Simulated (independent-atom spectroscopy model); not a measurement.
k-ratios are calculated against notional pure-element standards by Monte Carlo with 8000 tracks; absorption is included, secondary fluorescence is not, and H to Be give no line.

Task: At 20 keV and take-off angle 40° a compound of density 3.5 g/cm³ gives the k-ratios K Kα 0.255, Ga Kα 0.698. It holds only these elements. What is its simplest formula?

Result: The composition follows by iterating the matrix correction: K₂Ga₃, with mass fractions K 27.2 %, Ga 72.8 %. The matrix corrections, mass fraction over k-ratio, are K 1.07, Ga 1.04; the escaping fractions of the generated X-rays are K 0.80, Ga 0.98.

Run: 0.87 s of CPU time on 1 thread of Intel(R) Xeon(R) Processor @ 2.60GHz (shared host), peak memory 0.87 GiB. The time includes the standards where they had not yet been cached.
